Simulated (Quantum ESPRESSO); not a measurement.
Crystal: TePtSe.

```
CELL_PARAMETERS angstrom
3.90767 0.00000 0.00000
-1.95383 3.38414 0.00000
0.00000 0.00000 5.34241
ATOMIC_POSITIONS crystal
Pt 0.33333 0.66667 0.99249
Te 0.00000 0.00000 0.25261
Se 0.66667 0.33333 0.75490
```

The cell comes from a database or a generator and needn't be the stable form of this composition.

Base run:

```yaml
Program: Quantum ESPRESSO 7.5
Functional: LDA
Potentials_or_basis: GBRV 1.5 LDA
Cutoff: 612 eV
Density_cutoff: 4898 eV
k_mesh: 8 × 8 × 5
Occupations: fermi-dirac, width 0.05 eV
Spin: no spin polarisation
```

Its results: band gap on the k mesh none (metal or under the smearing width); pressure -3.9 GPa; largest force 0.316 eV/Å.

Question: The run is repeated on the same cell with these changes: functional from LDA to PBEsol; potentials or basis from GBRV 1.5 LDA to GBRV 1.5 PBEsol. What comes out?

Answer: Band gap on the k mesh none (metal or under the smearing width); pressure -1.9 GPa; largest force 0.335 eV/Å.

Not every run made on this cell is shown here.

Wall time of the runs with 3 atoms in the input: LDA band structure, 50 s; PBEsol band structure, 53 s. They ran on 2 MPI ranks of Intel Xeon 6975P-C (Granite Rapids). Each time covers all that its run computed. The hosts were shared with other jobs.
